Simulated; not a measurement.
A plane-wave DFT run (scalar-relativistic PAW potentials unless the input names others): input and command.

```yaml
crystal:
  lattice:
    - [0.0, 2.9444146016, 2.2966433893]
    - [2.9444146016, 0.0, 2.2966433893]
    - [2.9444146016, 2.9444146016, 0.0]
  atoms:
    - { symbol: Xx, position: [0.0, 0.0, 0.0] }
    - { symbol: F, position: [0.25, 0.25, 0.25] }
    - { symbol: F, position: [0.75, 0.75, 0.75] }
basis:
  ecutwfc: 420
kpoints:
  mp_grid: { grid: [8, 8, 8] }
hamiltonian:
  xc: pbesol
scf:
  occupations: { method: gaussian, width: 0.05 }
  max_iter: 50
output:
  forces: true
  eigenvalues: true
  stress: true
```

```bash
dft run input.yaml --threads 1 --pin off --max-ram 2560MiB --backend cpu --events-out ev --progress --plain --runs-dir out
```

Question: Will this input run?

Answer: The program refuses it, because of an unknown element (crystal.atoms[0].symbol: "Ca" → "Xx"). With the sound run's settings it is accepted.

Abridged log:
```
Error: YAML parse error: error: line 7 column 17: `Xx` is not an element symbol (H … Og, case-exact)
 --> <input>:7:17
  |
5 |     - [2.9444146016, 2.9444146016, 0.0]
6 |   atoms:
7 |     - { symbol: Xx, position: [0.0, 0.0, 0.0] }
  |                 ^ `Xx` is not an element symbol (H … Og, case-exact)
8 |     - { symbol: F, position: [0.25, 0.25, 0.25] }
9 |     - { symbol: F, position: [0.75, 0.75, 0.75] }
  |
```